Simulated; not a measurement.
HfB2: the effect of functional

HfB2:

```xyz
3
Lattice="3.0759 0.0000 0.0000 -1.5380 2.6638 0.0000 0.0000 0.0000 3.4090" Properties=species:S:1:pos:R:3 pbc="T T T"
Hf    0.0000    0.0000    0.0000
B     1.5380    0.8879    1.7045
B     0.0000    1.7759    1.7045
```

The cell isn't the ideal one: volume scaled by 0.94.

Alike in all runs:

* Program: an electronic-structure code
* Task: single point
* Potentials or basis: all-electron LAPW, scalar-relativistic
* Basis error allowed: 0.002 eV/atom
* k mesh: 10 × 10 × 8
* Occupations: fermi-dirac, width 0.05 eV
* Spin: no spin polarisation

```csv
functional,cutoff,pressure (GPa)
LDA,275 eV (chosen from the basis error),6.4
PBEsol,272 eV (chosen from the basis error),12.9
r2SCAN,271 eV (chosen from the basis error),?
```

Task: What does the run with functional r2SCAN give?

Result: Pressure 17.2 GPa.

Time and hardware: 3 timed runs behind this (inputs of 3 atoms) took 7.3 to 8.8 s of wall time each, on 2 threads of Arm Neoverse V1 or Arm Neoverse V2. The hosts were shared with other jobs. The program was a development build.
